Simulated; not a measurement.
# TiH2 (I4/mmm) in the unnamed code: convergence with k mesh

Aim: find how far k mesh must go before the results for TiH2 settle, at PBE. This setting moves, with any that are tied to it; all else stays.

All numbers are computed with the unnamed code; they aren't measurements. Logs are shortened: lines on timing, memory, paths and dates and some standing lists are left out, and cuts for length are marked.

## Step 1: The crystal as given

The structure is tetragonal, space group I4/mmm (No. 139). The conventional cell has a = 3.193 Å, b = 3.193 Å, c = 4.267 Å, α = 90.00°, β = 90.00°, γ = 90.00°. Ti (site symmetry 4/mmm) is surrounded by 8 H at 1.92 Å. H (site symmetry -4m2) is surrounded by 4 Ti at 1.92 Å and 2 H at 2.13 Å.

## Step 2: With k mesh 4 × 4 × 4

input.yaml

```yaml
crystal:
  lattice:
    - [-1.5965, 1.5965, 2.1335]
    - [1.5965, -1.5965, 2.1335]
    - [1.5965, 1.5965, -2.1335]
  atoms:
    - { symbol: Ti, position: [0.0, 0.0, 0.0] }
    - { symbol: H, position: [0.25, 0.75, 0.5] }
    - { symbol: H, position: [0.75, 0.25, 0.5] }
hamiltonian:
  xc: pbe
  pseudopotentials: { kind: paw, source: jth }
kpoints:
  mp_grid: { grid: [4, 4, 4] }
scf:
  occupations: { method: fermi_dirac, width: 0.1 }
output:
  forces: true
  stress: true
  eigenvalues: true
```

Potentials or basis: JTH PAW.

Started as:

```
$ dft run input.yaml --threads 2 --pin off --max-ram 5632MiB --backend cpu --events-out ev --progress --plain --runs-dir out
```

Output:

```text
Warning: the checks of this Ti dataset prove no rule for summing its radial tables, as where they were carried onto another mesh than they were made on, and Gregory's rule is taken, under which a leading mesh point left out moves its sums only by what lay on the interval it spanned. That does not make them correct, and they differ from Quantum ESPRESSO's on this file; a re-export a fraction of a mesh step off can move them. hamiltonian.pseudopotentials.radial_quadrature: simpson_from_first_knot sums it by `pw.x`'s rule; on a PAW file no value gives `pw.x`'s numbers. What more to know: hamiltonian.pseudopotentials.radial_quadrature, in the input reference
Warning: the checks of this H dataset prove no rule for summing its radial tables, as where they were carried onto another mesh than they were made on, and Gregory's rule is taken, under which a leading mesh point left out moves its sums only by what lay on the interval it spanned. That does not make them correct, and they differ from Quantum ESPRESSO's on this file; a re-export a fraction of a mesh step off can move them. hamiltonian.pseudopotentials.radial_quadrature: simpson_from_first_knot sums it by `pw.x`'s rule; on a PAW file no value gives `pw.x`'s numbers. What more to know: hamiltonian.pseudopotentials.radial_quadrature, in the input reference
Warning: RAYON_NUM_THREADS=2 ignored (pool sized by the plan → 2); use --threads N
Engine: dft, x86_64-unknown-linux-gnu
Pseudopotentials: kind: paw
Pseudopotential: Ti, paw, valence charge 12, recommended cutoff 1230 eV (normal), Ti.paw
Pseudopotential: H, paw, valence charge 1, recommended cutoff 630 eV (normal), H.paw
Functional definition: PBE
  parameter kappa = 0.804
  parameter beta = 0.06672455060314922
  exchange = pbe_x(kappa = kappa, mu = beta*pi^2/3)
  correlation = pbe_c(beta = beta)
Crystal: 3 atoms, lattice volume = 21.752 Å³
Basis set: ecut = 1230 eV, 2125 PW (Γ), exchange–correlation on 72×72×72 points (8 copies of the dense FFT grid, shifted against one another)
Bands: 11, of which v1, the nominal top of the filled ones, is band 7 counted from 1 (6 counted from 0)
Symmetry: 16 space group operations
Space group: I4/mmm (ITA 139), of the structure as read, at distance tolerance 2.8e-5 Å
k-points: 13 of 64
Non-local potential: Ti, projectors of the file, l = 0: 2, l = 1: 2, l = 2: 2
Non-local potential: H, projectors of the file, l = 0: 2, l = 1: 1
PAW form: soft (Blöchl's): semilocal exchange-correlation on the pseudo side does not see the compensation charge
PAW one-centre angular grid: Ti, 590 points (default); XC on 64 Gauss nodes
PAW one-centre angular grid: H, 110 points (default); XC on 64 Gauss nodes
Initial density: superposition of atomic densities (chi_scale 0.1, normalization cell, long waves kept (reshape's long-wave potential 0.00 eV rms))
Initial wavefunctions: pseudopotential atomic-orbital guess
Functional: x = pbe(κ = 0.804, μ = 0.2195149727645171), c = pbe(β = 0.06672455060314922)
SCF iter   1: F=—  HF=-2535.105108 eV  |F-HF|=—  |Δ(HF+E_count)|=         —  Δρ=1.69e-1  dr2=6.87e0  ethr=3.10e-3  ⟨swp⟩=6.6  Hψ=1055  notcnv=0
preconditioner: auto → none  [metal: Δε(μ)=0.169 eV  Ē_g=8.978 eV  σ=0.100 eV  W_gap=0.39  n_scr=8 (ndim 8)  ℏωp=19.5 eV  f_vac=0.000  D(μ)=1.14/eV (n_scr^D=14)  sad-step TF]
SCF iter   2: F=—  HF=-2532.965216 eV  |F-HF|=—  |Δ(HF+E_count)|=    2.14e0  Δρ=6.56e-2  dr2=1.05e0  ethr=3.10e-3  ⟨swp⟩=3.7  Hψ=442  notcnv=0
SCF iter   3: F=—  HF=-2532.631497 eV  |F-HF|=—  |Δ(HF+E_count)|=   3.34e-1  Δρ=1.20e-2  dr2=1.18e-2  ethr=3.10e-3  ⟨swp⟩=2.9  Hψ=321  notcnv=0
SCF iter   4: F=—  HF=-2532.632527 eV  |F-HF|=—  |Δ(HF+E_count)|=   1.03e-3  Δρ=1.91e-3  dr2=7.66e-4  ethr=8.42e-5  ⟨swp⟩=2.0  Hψ=317  notcnv=0
SCF iter   5: F=—  HF=-2532.632558 eV  |F-HF|=—  |Δ(HF+E_count)|=   3.14e-5  Δρ=3.25e-4  dr2=1.38e-5  ethr=5.47e-6  ⟨swp⟩=2.2  Hψ=184  notcnv=0
SCF iter   6: F=—  HF=-2532.632440 eV  |F-HF|=—  |Δ(HF+E_count)|=   1.18e-4  Δρ=5.86e-5  dr2=5.32e-7  ethr=9.85e-8  ⟨swp⟩=2.0  Hψ=236  notcnv=0
SCF iter   7: F=-2532.632440 eV  HF=-2532.632440 eV  |F-HF|=3.85e-8  |Δ(HF+E_count)|=   3.80e-8  Δρ=1.48e-5  dr2=4.50e-8  ethr=7.14e-10  ⟨swp⟩=5.8  Hψ=792  notcnv=0
SCF 1 converged in 7 iterations: F = -2532.632440 eV  dr2 = 4.50e-8
SCF converged after 7 iterations
Free energy (F): -2532.632440 eV
Harris-Foulkes:  -2532.632440 eV  (|F-HF|=3.85e-8)
Internal energy: -2532.590979 eV  (E = F + TS)
E sigma→0 (E₀):  -2532.611710 eV
Entropy (-TS):   -0.041461 eV (-13.820 meV/atom)
Fermi energy:    12.161614 eV
--- Per-component energies (eV) ---
  E_band       = -171.949252
  E_kinetic    = 241.844820
  E_local      = -937.244902  (includes V_loc(G=0)·N_el)
  E_nonlocal   = 121.207378
  E_hartree    = 337.523908
  E_xc         = -107.958450
  E_vxc        = -124.119901  (∫ρ·V_xc dr)
  E_paw        = -1034.079643  (= ΣΔE_a)
  E_vpaw       = -148.691408  (= ΣTr[D̂ρ^β])
  E_aug_tail   = 0.000008  (compensation charges beyond the density's cutoff)
  E_ewald      = -1153.884098
  E_smearing   = -0.041461  (= −TS)
  E_closure    = 0.000000  (closes the sum)
  Σ components = -2532.632440   (vs F -2532.632440, Δ=0.00e0)
--- Forces (eV/Å), atoms counted from 1 ---
  atom   1  Ti     0.00000000    -0.00000000    -0.00000000
  atom   2  H     -0.00000000     0.00000000     0.00000000
  atom   3  H      0.00000000     0.00000000     0.00000000
  max |Σ_I F_I| component: 4.34e-19 eV/Å
--- Stress (GPa, compression-positive) ---
       -0.001479       0.000000      -0.000000
        0.000000      -0.001479      -0.000000
        0.000000      -0.000000      -1.953017
  P = ⅓ Tr σ = -0.6520 GPa (-6.520 kbar)
--- Band table (eV; the first three rows and the last of 13) ---
  k-point 0: bands = ["-45.0977", "-21.1807", "-21.1807", "-21.1748", "1.5812", "11.7848", "11.7848", "12.0772", "12.6043", "13.4071", "13.8056"]
  k-point 1: bands = ["-45.0620", "-21.3781", "-21.2442", "-21.2305", "3.4373", "7.8899", "11.8369", "12.8589", "12.9119", "14.0842", "17.5193"]
  k-point 2: bands = ["-45.0263", "-21.5635", "-21.3131", "-21.2800", "6.3560", "6.6326", "9.1118", "14.3803", "14.4913", "14.6717", "18.9339"]
  k-point 12: bands = ["-45.0154", "-21.5537", "-21.3329", "-21.3329", "5.8538", "7.3977", "9.1901", "14.4949", "14.5464", "14.5464", "19.2227"]
```

Wall time 0.55 s (2 threads of AMD EPYC 9R14 (Zen 4), shared host); peak memory 0.34 GiB.

Results:

```
Free energy            : -2532.6324 eV
Pressure               : -0.7 GPa
Band gap on the k mesh : none (metal or under the smearing width)
```

## Step 3: With k mesh 6 × 6 × 6

input.yaml, as its differences from that of step 2:

```diff
@@ -13,3 +13,3 @@
 kpoints:
-  mp_grid: { grid: [4, 4, 4] }
+  mp_grid: { grid: [6, 6, 6] }
 scf:
```

Potentials or basis: JTH PAW.

Started as:

```
$ dft run input.yaml --threads 2 --pin off --max-ram 5632MiB --backend cpu --events-out ev --progress --plain --runs-dir out
```

Run time: 0.74 s. Hardware: 2 threads of AMD EPYC 9R14 (Zen 4), shared host; peak memory 0.37 GiB.

What came out:

- Free energy: -2532.6358 eV
- Pressure: -0.6 GPa
- Band gap on the k mesh: none (metal or under the smearing width)

## Step 4: With k mesh 7 × 7 × 7

input.yaml, as its differences from that of step 3:

```diff
@@ -13,3 +13,3 @@
 kpoints:
-  mp_grid: { grid: [6, 6, 6] }
+  mp_grid: { grid: [7, 7, 7] }
 scf:
```

Started as:

```
$ dft run input.yaml --threads 2 --pin off --max-ram 5632MiB --backend cpu --events-out ev --progress --plain --runs-dir out
```

Wall time 0.88 s (2 threads of AMD EPYC 9R14 (Zen 4), shared host); peak memory 0.39 GiB.

What came out:

```
Free energy            : -2532.6373 eV
Pressure               : -0.5 GPa
Band gap on the k mesh : none (metal or under the smearing width)
```

## Step 5: With k mesh 8 × 8 × 8

input.yaml, as its differences from that of step 4:

```diff
@@ -13,3 +13,3 @@
 kpoints:
-  mp_grid: { grid: [7, 7, 7] }
+  mp_grid: { grid: [8, 8, 8] }
 scf:
```

Started as:

```
$ dft run input.yaml --threads 2 --pin off --max-ram 5632MiB --backend cpu --events-out ev --progress --plain --runs-dir out
```

Run time: 1.2 s. Hardware: 2 threads of AMD EPYC 9R14 (Zen 4), shared host; peak memory 0.39 GiB.

Results:

```
Free energy            : -2532.6386 eV
Pressure               : -0.5 GPa
Band gap on the k mesh : none (metal or under the smearing width)
```

## Step 6: With k mesh 10 × 10 × 10

input.yaml, as its differences from that of step 5:

```diff
@@ -13,3 +13,3 @@
 kpoints:
-  mp_grid: { grid: [8, 8, 8] }
+  mp_grid: { grid: [10, 10, 10] }
 scf:
```

Potentials or basis: JTH PAW.

Started as:

```
$ dft run input.yaml --threads 2 --pin off --max-ram 5632MiB --backend cpu --events-out ev --progress --plain --runs-dir out
```

Wall time 1.9 s (2 threads of AMD EPYC 9R14 (Zen 4), shared host); peak memory 0.44 GiB.

The run converged. Its results:

```
Free energy            : -2532.6394 eV
Pressure               : -0.6 GPa
Band gap on the k mesh : none (metal or under the smearing width)
```

## Step 7: With k mesh 13 × 13 × 13

input.yaml, as its differences from that of step 6:

```diff
@@ -13,3 +13,3 @@
 kpoints:
-  mp_grid: { grid: [10, 10, 10] }
+  mp_grid: { grid: [13, 13, 13] }
 scf:
```

Started as:

```
$ dft run input.yaml --threads 2 --pin off --max-ram 5632MiB --backend cpu --events-out ev --progress --plain --runs-dir out
```

Run time: 3.3 s. Hardware: 2 threads of AMD EPYC 9R14 (Zen 4), shared host; peak memory 0.53 GiB.

Results (log left out):

```yaml
Free_energy: -2532.6395 eV
Pressure: -0.5 GPa
Band_gap_on_the_k_mesh: none (metal or under the smearing width)
```

## Step 8: With k mesh 16 × 16 × 16

input.yaml, as its differences from that of step 7:

```diff
@@ -13,3 +13,3 @@
 kpoints:
-  mp_grid: { grid: [13, 13, 13] }
+  mp_grid: { grid: [16, 16, 16] }
 scf:
```

Started as:

```
$ dft run input.yaml --threads 2 --pin off --max-ram 5632MiB --backend cpu --events-out ev --progress --plain --runs-dir out
```

It took 6 s on 2 threads of AMD EPYC 9R14 (Zen 4), shared host; peak memory 0.67 GiB.

It converged, with:

* Free energy: -2532.6396 eV
* Pressure: -0.5 GPa
* Band gap on the k mesh: none (metal or under the smearing width)

## Step 9: With k mesh 19 × 19 × 19

input.yaml, as its differences from that of step 8:

```diff
@@ -13,3 +13,3 @@
 kpoints:
-  mp_grid: { grid: [16, 16, 16] }
+  mp_grid: { grid: [19, 19, 19] }
 scf:
```

Potentials or basis: JTH PAW.

Started as:

```
$ dft run input.yaml --threads 2 --pin off --max-ram 5632MiB --backend cpu --events-out ev --progress --plain --runs-dir out
```

It took 9.4 s on 2 threads of AMD EPYC 9R14 (Zen 4), shared host; peak memory 0.86 GiB.

It converged, with:

| Item | Value |
| --- | --- |
| Free energy | -2532.6396 eV |
| Pressure | -0.5 GPa |
| Band gap on the k mesh | none (metal or under the smearing width) |

## Step 10: Result

```csv
k mesh,"energy less the tightest run, at zero smearing (meV/atom)",pressure (GPa),SCF cycles,CPU time (s),peak memory (GiB)
4 × 4 × 4,1.67,-0.65,7,0.9,0.34
6 × 6 × 6,1.13,-0.56,7,1.3,0.37
7 × 7 × 7,0.89,-0.54,7,1.5,0.39
8 × 8 × 8,0.38,-0.55,7,2.2,0.39
10 × 10 × 10,-0.04,-0.55,7,3.6,0.44
13 × 13 × 13,0.05,-0.54,7,6.2,0.53
16 × 16 × 16,0.01,-0.54,7,11,0.67
19 × 19 × 19,0.00,-0.54,7,18,0.86
```

Against the tightest run, the energy stays within 1 meV/atom from 7 × 7 × 7 on; the pressure stays within 0.1 GPa from 6 × 6 × 6 on. Meshes of other sizes hit other points, so gaps and Fermi surfaces needn't settle smoothly. The tightest run that finished is the yardstick and may itself not be fully converged.
